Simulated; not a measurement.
# Rb₂HfF₆: settings compared

Launch command:

```bash
dft run input.yaml --threads 1 --pin off --max-ram 2560MiB --backend cpu --events-out ev --progress --plain --runs-dir out
```

input.yaml:

```yaml
crystal:
  lattice:
    - [6.189952, 0.0, 0.0]
    - [-3.094976, 5.360656, 0.0]
    - [0.0, 0.0, 4.858921]
  atoms:
    - { symbol: Hf, position: [0.0, 0.0, 0.0] }
    - { symbol: F, position: [0.167, 0.833, 0.206] }
    - { symbol: F, position: [0.167, 0.334, 0.206] }
    - { symbol: F, position: [0.666, 0.833, 0.206] }
    - { symbol: F, position: [0.833, 0.167, 0.794] }
    - { symbol: F, position: [0.334, 0.167, 0.794] }
    - { symbol: F, position: [0.833, 0.666, 0.794] }
    - { symbol: Rb, position: [0.3333, 0.6667, 0.691] }
    - { symbol: Rb, position: [0.6667, 0.3333, 0.309] }
  symmetry: { tolerance: 0.0003 }
kpoints:
  mp_grid: { grid: [4, 4, 4], shift: [0, 0, 0] }
magnetization:
  spin_polarized: false
scf:
  occupations: { method: fermi_dirac, width: 0.0532 }
hamiltonian:
  pseudopotentials: { kind: paw }
  xc: r2scan
basis:
  ecutwfc: 500
output:
  forces: true
  stress: true
  eigenvalues: true
  write_density: true
  write_potential: true
  elf: true
  volumetric_format: npy
```

Origin of the cell: a database entry, scaled a little.

Output of this run (shortened):

```
Warning: the atoms were moved onto the symmetric positions of the space group found under crystal.symmetry.tolerance 3.0e-4 (fractional; no operation is sought that the atoms, as they stand i […]
Pseudopotentials: kind: paw
Pseudopotential: Hf, paw, valence charge 26, recommended cutoff 500 eV (meta_gga), Hf.paw
Pseudopotential: F, paw, valence charge 7, recommended cutoff 500 eV (meta_gga), F.paw
Pseudopotential: Rb, paw, valence charge 9, recommended cutoff 500 eV (meta_gga), Rb.paw
Functional definition: r2SCAN
  exchange = r2scan_x(k0 = k0, k1 = k1, a1 = a1)
  correlation = r2scan_c
Crystal: 9 atoms, lattice volume = 161.230 Å³
Basis set: ecut = 500 eV, 4085 PW (Γ), exchange–correlation on 192×192×144 points (64 copies of the dense FFT grid, shifted against one another)
Bands: 52, of which v1, the nominal top of the filled ones, is band 43 counted from 1 (42 counted from 0)
[… 12 lines left out …]
Initial density: superposition of atomic densities (neutral atoms: chi_scale 0, normalization atom), corrected by the library's trained network
Functional: x = r2scan, c = r2scan; τ floored in thin density (d = 2e-4 eV/Å³)
SCF iter   1: F=—  HF=-27162.990769 eV  Δρ=8.54e-3  dr2=1.13e-1  dr2_τ=2.71e-1  defer=13
SCF iter   2: F=—  HF=-27163.089258 eV  Δρ=3.83e-3  dr2=9.31e-3  dr2_τ=3.70e-3  defer=59
SCF iter   3: F=—  HF=-27163.090499 eV  Δρ=1.89e-3  dr2=2.57e-3  dr2_τ=5.13e-4  defer=59
SCF iter   4: F=—  HF=-27163.090574 eV  Δρ=2.85e-4  dr2=1.25e-4  dr2_τ=3.15e-5  defer=59
SCF iter   5: F=—  HF=-27163.090472 eV  Δρ=1.51e-4  dr2=2.77e-5  dr2_τ=3.05e-6  defer=59
SCF iter   6: F=—  HF=-27163.090400 eV  Δρ=2.85e-5  dr2=1.39e-6  dr2_τ=1.94e-7  defer=59
SCF iter   7: F=-27163.090401 eV  HF=-27163.090400 eV  Δρ=8.66e-6  dr2=8.91e-8  dr2_τ=1.61e-8
SCF 1 converged in 7 iterations: F = -27163.090401 eV  dr2 = 8.91e-8
SCF converged after 7 iterations
Free energy (F): -27163.090401 eV
Harris-Foulkes:  -27163.090400 eV  (|F-HF|=4.85e-8)
Internal energy: -27163.090401 eV  (E = F + TS)
E sigma→0 (E₀):  -27163.090401 eV
Fermi energy:    5.170657 eV
--- Per-component energies (eV) ---
  E_band       = -730.225819
  E_kinetic    = 2048.435483
  E_local      = -13438.262229  (includes V_loc(G=0)·N_el)
  E_nonlocal   = -467.577093
  E_hartree    = 5700.437411
  E_xc         = -1008.184824
  E_vxc        = -1293.488347  (∫ρ·V_xc dr)
  E_paw        = -13436.752646  (= ΣΔE_a)
  E_vpaw       = 936.416352  (= ΣTr[D̂ρ^β])
  E_aug_tail   = 0.006281  (compensation charges beyond the density's cutoff)
  E_vtau       = 83.366712  (kinetic-family band-sum trace: ∫τ·v_τ [+ j·A + Jᵃ·Aᵃ] dr)
  E_ewald      = -6561.032102
  E_core_change = -0.160682  (= ΣΔE_core)
  E_smearing   = -0.000000  (= −TS)
  Σ components = -27163.090401   (vs F -27163.090401, Δ=0.00e0)
--- Forces (eV/Å), atoms counted from 1 ---
  atom   1  Hf    -0.000000     0.000000     0.000000
  atom   2  F     -0.894098     0.516208     0.083092
[… 2 lines left out …]
  atom   5  F      0.894098    -0.516208    -0.083092
  atom   6  F     -0.894098    -0.516208    -0.083092
  atom   7  F      0.000000     1.032416    -0.083092
  atom   8  Rb     0.000000     0.000000     0.057173
  atom   9  Rb    -0.000000     0.000000    -0.057173
  max |Σ_I F_I| component: 5.55e-16 eV/Å
--- Stress (GPa, compression-positive) ---
       -5.326465       0.000000       0.000000
        0.000000      -5.326465       0.000000
        0.000000       0.000000      -1.720620
  P = ⅓ Tr σ = -4.1245 GPa (-41.245 kbar)
```

The same input was run again with these changes:

1. `basis.ecutrho_ratio` default → 12; `kpoints.mp_grid.grid` [4, 4, 4] → [6, 6, 6]
2. `basis.ecutrho_ratio` default → 12
3. `scf.occupations.method` fermi_dirac → methfessel_paxton; `scf.occupations.width` 0.0532 → 0.05
4. `basis.ecutwfc` misspelt as ECUTWFC; `scf.max_iter` default → 60

```tsv
run	end	SCF iterations	P (GPa)	max force component (eV/Å)	gap on mesh (eV)	moment (μB)	ΔE(σ→0) (meV/atom)
base	converged	7	-4.12	1.032	6.97	–	0
1	converged	7	-4.12	1.032	6.97	–	0.00
2	converged	7	-4.12	1.032	6.97	–	0.00
3	converged	7	-4.12	1.032	6.97	–	0.00
4	input refused	0	–	–	–	–	–
```

Energies are compared only where functional, datasets, charge and starting cell are the same.

Caveats of the base run: no spin-orbit coupling, though heavy elements are present.

Time of the base run: 21 s on 1 thread of Arm Neoverse V1 (shared host), peak memory 0.8 GiB, from the program's own first density.
